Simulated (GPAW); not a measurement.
Runs of GPAW 26.7.0 on InRh. The structure is cubic, space group Pm-3m (No. 221). The conventional cell has a = 3.196 Å, b = 3.196 Å, c = 3.196 Å, α = 90.00°, β = 90.00°, γ = 90.00°. In (site symmetry m-3m) is surrounded by 8 Rh at 2.77 Å. Rh (site symmetry m-3m) has 8 In at 2.77 Å as nearest neighbours. 

```csv
task,level,potentials or basis,cell,smearing,optimizer,fmax,max steps,convergence,band path,gap on the mesh (eV),pressure (GPa),V0 of scaled cells (Å³/atom),relaxed volume (Å³/atom),B0 (GPa)
equation of state,PBEsol,"PAW data sets generated in the run's folder for this functional, pw",as given,fermi-dirac 0.05 eV,-,-,-,-,-,-,-,(a),-,172
relaxation of cell and atoms,PBEsol+D4,"PAW data sets generated in the run's folder for this functional, pw",relaxed,fermi-dirac 0.05 eV,BFGS,0.02 eV/Å,60,density=1e-05 forces=0.0001,-,none,0.1,-,(c),-
relaxation of cell and atoms,PBEsol+D3(BJ),"PAW data sets generated in the run's folder for this functional, pw",relaxed,fermi-dirac 0.05 eV,BFGS,0.02 eV/Å,60,density=1e-05 forces=0.0001,-,none,0.0,-,15.79,-
relaxation of cell and atoms,PBEsol,"PAW data sets generated in the run's folder for this functional, pw",relaxed,fermi-dirac 0.05 eV,BFGS,0.02 eV/Å,60,density=1e-05 forces=0.0001,-,none,0.0,-,16.28,-
relaxation of cell and atoms,PBEsol+D3,"PAW data sets generated in the run's folder for this functional, pw",relaxed,fermi-dirac 0.05 eV,BFGS,0.02 eV/Å,60,density=1e-05 forces=0.0001,-,none,0.1,-,15.92,-
equation of state,LDA,"the program's PAW data sets (release 1.2.1) made for this functional, pw",as given,fermi-dirac 0.05 eV,-,-,-,-,-,-,-,(b),-,187
band structure,LDA,"the program's PAW data sets (release 1.2.1) made for this functional, pw",as given,fermi-dirac 0.05 eV,-,-,-,-,"GXMGRX,MR",-,-5.2,-,-,-
single point,LDA,"the program's PAW data sets (release 1.2.1) made for this functional, pw",as given,gaussian 0.1 eV,-,-,-,-,-,none,-5.2,-,-,-
```

Alike in all rows: no spin polarisation; k mesh 8 × 8 × 8; cutoff (eV) 600.

Question: Fill in the values left out.

Answer: (a) 16.28; (b) 15.85; (c) 15.96.

Caveats: the real-space grid changes only in steps as the cell moves (some runs); pairwise dispersion overbinds metals, which lowers pressure and volume (some runs).

A k mesh can miss the band edges, and the runs leave out spin-orbit coupling on In, Rh.

A gap of «none» marks a metal or a gap under the smearing width.

Not every run made on this cell is shown here.

Cost: 8 timed runs behind this (inputs of 2 atoms) needed 13 to 98 s of wall time each (median 57 s), on one thread of various Arm Neoverse and Intel Xeon processors. Of these: LDA single point, 13 s; LDA band structure, 39 s; PBEsol+D3 cell relaxation, 56 s; PBEsol+D4 cell relaxation, 58 s; LDA equation of state, 92 s; PBEsol equation of state, 98 s. The times give a sense of scale, and aren't a controlled comparison. The hosts were shared with other jobs.
